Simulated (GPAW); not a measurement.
# CrN (P4/nmm) in GPAW: single point with PBEsol

Aim: the single point of CrN with PBEsol.

Program: GPAW 26.7.0. These are calculated values, not measurements. Logs are shortened: lines on timing, memory, paths and dates and some standing lists are left out, and cuts for length are marked. The log counts tension as positive stress, the text compression.

### 1 The crystal as given

It takes space group P4/nmm (No. 129, tetragonal). The conventional cell has a = 2.932 Å, b = 2.932 Å, c = 4.135 Å, α = 90.00°, β = 90.00°, γ = 90.00°. Cr (site symmetry 4mm) is surrounded by 6 N at 2.05 to 2.09 Å. N (site symmetry 4mm) has 6 Cr at 2.05 to 2.09 Å as nearest neighbours.

The cell is a database's computed one.

### 2 Single point, PBEsol, collinear spin, ferromagnetic start

run.py

```python
from ase import Atoms
from ase.dft.bandgap import bandgap
from ase.io import write
from ase.units import GPa
from gpaw import GPAW, PW, setup_paths

setup_paths.insert(0, '.')

atoms = Atoms(['Cr', 'Cr', 'N', 'N'],
              cell=[[2.9323028812, 0.0, 0.0],
                    [0.0, 2.9323028812, 0.0],
                    [0.0, 0.0, 4.134653]],
              scaled_positions=[[0.5, 0.0, 0.26988],
                                [0.0, 0.5, 0.73012],
                                [0.0, 0.5, 0.234995],
                                [0.5, 0.0, 0.765005]],
              pbc=True)
atoms.set_initial_magnetic_moments([4.0, 4.0, 0.0, 0.0])

calc = GPAW(mode=PW(600),
            xc='PBEsol',
            kpts={'size': (7, 7, 5), 'gamma': True},
            occupations={'name': 'fermi-dirac', 'width': 0.05},
            nbands=25,
            maxiter=120,
            txt='gpaw.txt')
atoms.calc = calc
energy = atoms.get_potential_energy()
forces = atoms.get_forces()
stress = atoms.get_stress()
calc.write('gs.gpw')
write('result.traj', atoms)
print(f'Energy: {energy:.6f} eV')
print('Forces (eV/A):')
print(forces.round(4))
print('Stress (GPa):', (stress / GPa).round(3))
print('Moments:', calc.get_magnetic_moments().round(3))
print('Fermi level:', round(calc.get_fermi_level(), 4), 'eV')
print(f'Gap: {bandgap(calc)[0]:.4f} eV, direct: {bandgap(calc, direct=True)[0]:.4f} eV')
```

Potentials or basis: PAW data sets generated in the run's folder for this functional, pw.

On the command line:

```console
> gpaw-setup -f PBEsol Cr N
> OMP_NUM_THREADS=1 python run.py
```

gpaw.txt:

```text
__  _  _
 | _ |_)|_||  |
 |__||  | ||/\| - 26.7.0

Input parameters:
  mode=PW(ecut=600.0),
  kpts=MonkhorstPack(size=(7, 7, 5), gamma=True),
  maxiter=120,
  nbands=25,
  occupations=Occupations(name='fermi-dirac', width=0.05),
  xc=XC(name='PBEsol')

Diagonalizing LCAO Hamiltonian
Converting LCAO to pw mode
   .------.
  /|      |
 *Cr      |
 | | N    |
 | |      |
 |N.------.
 |/  Cr  /
 *------*

Atoms  # Å, Bohr magnetons
|   | symbol |        x |        y |        z |    initial magnetic moments |
|---|--------|----------|----------|----------|-----------------------------|
| 0 |     Cr | 1.466151 | 0.000000 | 1.115860 | ( 0.0000,  0.0000,  4.0000) |
| 1 |     Cr | 0.000000 | 1.466151 | 3.018793 | ( 0.0000,  0.0000,  4.0000) |
| 2 |      N | 0.000000 | 1.466151 | 0.971623 | ( 0.0000,  0.0000,  0.0000) |
| 3 |      N | 1.466151 | 0.000000 | 3.163030 | ( 0.0000,  0.0000,  0.0000) |

Unit cell  # Å
| periodic |        x |        y |        z |  lengths |    angles |
|----------|----------|----------|----------|----------|-----------|
|      yes | 2.932303 | 0.000000 | 0.000000 | 2.932303 | 90.000000 |
|      yes | 0.000000 | 2.932303 | 0.000000 | 2.932303 | 90.000000 |
|      yes | 0.000000 | 0.000000 | 4.134653 | 4.134653 | 90.000000 |

Number of symmetries: 8
Symmetry operations  # r_c * U_cc + t_c -> r_c
|   | kind |            matrix            |
|---|------|------------------------------|
| 0 |  E   |  1, 0, 0,  0, 1, 0,  0, 0, 1 |
| 1 |  σ   |  1, 0, 0,  0,-1, 0,  0, 0, 1 |
| 2 |  C2  |  0, 1, 0,  1, 0, 0,  0, 0,-1 |
| 3 |  S4  |  0, 1, 0, -1, 0, 0,  0, 0,-1 |
| 4 |  S4  |  0,-1, 0,  1, 0, 0,  0, 0,-1 |
| 5 |  C2  |  0,-1, 0, -1, 0, 0,  0, 0,-1 |
| 6 |  σ   | -1, 0, 0,  0, 1, 0,  0, 0, 1 |
| 7 |  C2  | -1, 0, 0,  0,-1, 0,  0, 0, 1 |

BZ-sampling:
  Number of BZ points: 245
  Number of IBZ points: 30

  Monkhorst-Pack size: [7, 7, 5]
  Monkhorst-Pack shift: [0, 0, 0]

K-points  # in reciprocal-cell coordinates
|     |                                coordinates |     weight |
|-----|--------------------------------------------|------------|
|   0 | (  0.00000000,   0.00000000,   0.00000000) | 0.00408163 |
|   1 | (  0.00000000,   0.00000000,   0.20000000) | 0.00816327 |
|   2 | (  0.00000000,   0.00000000,   0.40000000) | 0.00816327 |
|   3 | (  0.14285714,   0.00000000,   0.00000000) | 0.01632653 |
|   4 | (  0.14285714,   0.00000000,   0.20000000) | 0.03265306 |
|   5 | (  0.14285714,   0.00000000,   0.40000000) | 0.03265306 |
|   6 | (  0.14285714,   0.14285714,   0.00000000) | 0.01632653 |
|   7 | (  0.14285714,   0.14285714,   0.20000000) | 0.03265306 |
|   8 | (  0.14285714,   0.14285714,   0.40000000) | 0.03265306 |
|   9 | (  0.28571429,   0.00000000,   0.00000000) | 0.01632653 |
| ... |                                            |            |
|  29 | (  0.42857143,   0.42857143,   0.40000000) | 0.03265306 |

Plane wave coefficients: 1204
Cutoff: 600.0 eV

Spin-components: 2 (collinear spins)
Bands:           25
Projectors:      22
Spin-degeneracy: 1
Datatype:        complex128

Parallelization:
  kpt:    1
  domain: 1
  band:   1

Density:
  Valence electrons: 22.0
  Components: 2
  Grid points: [18 18 24]
  Charge: 0.0  # |e|

Potential:
  Grid points: [18 18 24]

species:
  Cr:
    name:    Chromium
    Z:       24.0
    valence: 6
    core:    18
    charge:  0.0  # [|e|]
    compensation charges:
      type: gauss
      rc: 0.35  # [Å]
      lmax: 2
    cutoffs:
      filter: 2.14  # [Å]
      core: 3.04  # [Å]
    projectors
    | kind |    occ | energy [eV] | rcut [Å] |
    |------|--------|-------------|----------|
    |   4s |  1.000 |      -4.015 |    1.164 |
    |   4p |  0.000 |      -0.955 |    1.217 |
    |   3d |  5.000 |      -2.928 |    1.111 |
    |    s |        |      23.196 |    1.164 |
    |    p |        |      26.257 |    1.217 |
    |    d |        |      24.283 |    1.111 |

    Using partial waves for Cr as LCAO basis

  N:
    name:    Nitrogen
    Z:       7.0
    valence: 5
    core:    2
    charge:  0.0  # [|e|]
    compensation charges:
      type: gauss
      rc: 0.18  # [Å]
      lmax: 2
    cutoffs:
      filter: 1.11  # [Å]
      core: 0.96  # [Å]
    projectors
    | kind |    occ | energy [eV] | rcut [Å] |
    |------|--------|-------------|----------|
    |   2s |  2.000 |     -18.455 |    0.603 |
    |   2p |  3.000 |      -7.035 |    0.529 |
    |    s |        |       8.756 |    0.603 |
    |    p |        |      20.177 |    0.529 |
    |    d |        |       0.000 |    0.577 |

    Using partial waves for N as LCAO basis

Reference energy: -60058.188402  # eV

eigensolver:
  PPCG
  Converge bands: occupied
  niter=2

density mixing:
  MSR1-Mixer
  Pratt-step length: 0.05
  Maximum mixing coefficient: 0.75
  Old densities: 10
  SVD Regularization: 0.005
  Good broyden scale: 1.0
  Trust region scale: 1.0
  Backstep threshold: 4.0
  History deletion threshold: 6.0
  Fourier metric: weight=20.0, sigma=0.015

occupation numbers:
  Fermi-Dirac:
    width: 0.0500  # eV

poisson solver:
  ecut: 4800.0  # eV

xc functional:
  name: PBEsol with 2 nearest neighbor stencil

convergence criteria:
- Maximum [total energy] change in last 3 cyles: 0.0005 eV / valence electron
- Maximum integral of absolute [dens]ity change: 0.0001 electrons / valence electron
- Maximum integral of absolute [eigenst]ate change: 4e-08 eV^2 / valence electron
maximum number of iterations: 120

SCF iterations
|iter     | |      energy | eigst |  dens |  magmom |
|---------|-|-------------|-------|-------|---------|
|iter:   1| |  -39.430698 | -0.06 |       |  +7.9777|
|iter:   2| |  -38.955173 | -1.79 | -0.57 |  +7.8330|
|iter:   3| |  -38.481841 | -1.31 | -0.62 |  +6.8343|
|iter:   4| |  -38.635269 | -2.51 | -0.95 |  +6.1615|
|iter:   5| |  -38.752155 | -2.62 | -1.14 |  +5.3319|
|iter:   6| |  -38.786575 | -2.70 | -1.55 |  +4.6702|
|iter:   7| |  -38.792267 | -3.62 | -1.97 |  +4.4808|
|iter:   8| |  -38.792855c| -3.89 | -2.32 |  +4.4489|
|iter:   9| |  -38.792935c| -5.07 | -2.84 |  +4.4519|
|iter:  10| |  -38.792941c| -6.01 | -3.25 |  +4.4551|
|iter:  11| |  -38.792942c| -7.00 | -3.96 |  +4.4570|
|iter:  12| |  -38.792942c| -7.62c| -4.50c|  +4.4567|

Converged in 12 steps
Energy contributions relative to reference atoms: (reference = -60058.188402)

Energy contributions:
  Kinetic:         -15.354887
  Coulomb:           4.318464
  Zero:              0.456654
  External:          0.000000
  Xc:              -28.196735
  Entropy:          -0.032876
  Spinorbit:         0.000000
  ----------------------------
  Free energy:     -38.809380
  Extrapolated:    -38.792942

dipole moment: (-14.484122, -14.484122, 0.000046)  # |e|*Ang

Total magnetic moment: (0.000000, 0.000000, 4.456728)

Local magnetic moments
|        x |        y |         z |
|----------|----------|-----------|
| 0.000000 | 0.000000 |  2.137810 |  # Cr   0
| 0.000000 | 0.000000 |  2.137810 |  # Cr   1
| 0.000000 | 0.000000 | -0.028663 |  # N    2
| 0.000000 | 0.000000 | -0.028663 |  # N    3

Fermi level: 11.399
Eigenvalues  # (at kpt = [0.000, 0.000, 0.000])
| band index |      eig [eV] | occ [0-1] |      eig [eV] | occ [0-1] |
|------------|---------------|-----------|---------------|-----------|
|          0 |        -6.122 |     1.000 |        -6.012 |     1.000 |
|        ... |               |           |               |           |
|          7 |         9.036 |     1.000 |         9.735 |     1.000 |
|          8 |         9.037 |     1.000 |         9.746 |     1.000 |
|          9 |         9.674 |     1.000 |        11.114 |     0.997 |
|         10 |         9.674 |     1.000 |        11.114 |     0.997 |
|         11 |         9.765 |     1.000 |        11.279 |     0.917 |
|         12 |        10.040 |     1.000 |        11.633 |     0.009 |
|         13 |        10.123 |     1.000 |        11.742 |     0.001 |
|         14 |        10.879 |     1.000 |        12.551 |     0.000 |
|         15 |        11.308 |     0.860 |        13.668 |     0.000 |
|         16 |        11.308 |     0.860 |        13.668 |     0.000 |
|         17 |        12.762 |     0.000 |        14.352 |     0.000 |
|         18 |        16.947 |     0.000 |        17.431 |     0.000 |
|         19 |        20.388 |     0.000 |        21.369 |     0.000 |
|         20 |        21.786 |     0.000 |        23.267 |     0.000 |
|         21 |        21.846 |     0.000 |        23.493 |     0.000 |
|        ... |               |           |               |           |
|         24 |        21.882 |     0.000 |        25.418 |     0.000 |

No gap
No difference between direct/indirect transitions

Forces  # eV/Ang
|       x |       y |        z |
|---------|---------|----------|
| 0.00000 | 0.00000 | -0.24491 |  # Cr   0
| 0.00000 | 0.00000 |  0.24491 |  # Cr   1
| 0.00000 | 0.00000 |  0.28470 |  # N    2
| 0.00000 | 0.00000 | -0.28470 |  # N    3

Stress tensor  # eV/Ang^3
|        x |        y |        z |
|----------|----------|----------|
| 0.114062 | 0.000000 | 0.000000 |
| 0.000000 | 0.114062 | 0.000000 |
| 0.000000 | 0.000000 | 0.117347 |

# Writing to gs.gpw (mode='')
```

It took 39 s on 1 thread of Arm Neoverse V2, shared host; peak memory 0.18 GiB.

Results:

| Item | Value |
| --- | --- |
| Free energy | -38.8094 eV |
| Pressure | -18.5 GPa |
| Largest force | 0.285 eV/Å |
| Band gap on the k mesh | none (metal or under the smearing width) |
| Net moment | 4.46 μB per cell |
| Site moments | Cr +2.14; N -0.03 μB |

Forces in eV/Å, atoms in the order of the input:
```
Cr   0.000  0.000 -0.245
Cr   0.000  0.000  0.245
N    0.000  0.000  0.285
N    0.000  0.000 -0.285
```

Stress tensor (GPa, compression positive):
```
-18.27   0.00   0.00
  0.00 -18.27   0.00
  0.00   0.00 -18.80
```

Caveat: the cutoff is short for stress and forces, so pressures can be off by a GPa or more; so large a pressure means that the cell lies far from this level's equilibrium, or that cutoff or potentials fall short; only a ferromagnetic start was run, and an antiferromagnetic order may lie lower in energy. With open d or f shells a metallic result of PBEsol can be an artefact of self-interaction; +U or a hybrid may open a gap.

### 3 The reference run

An earlier run on the cell as given: functional PBEsol; potentials or basis PAW data sets generated in the run's folder for this functional; cutoff 800 eV; basis pw; k mesh 9 × 9 × 7; occupations fermi-dirac, width 0.05 eV; collinear spin, ferromagnetic start; starting moments [3.0, 3.0, 0.0, 0.0] μB.

- Pressure: -11.0 GPa
- Largest force: 0.275 eV/Å
- Band gap on the k mesh: none (metal or under the smearing width)
- Net moment: 4.46 μB per cell
- Site moments: Cr +2.14; N -0.03 μB
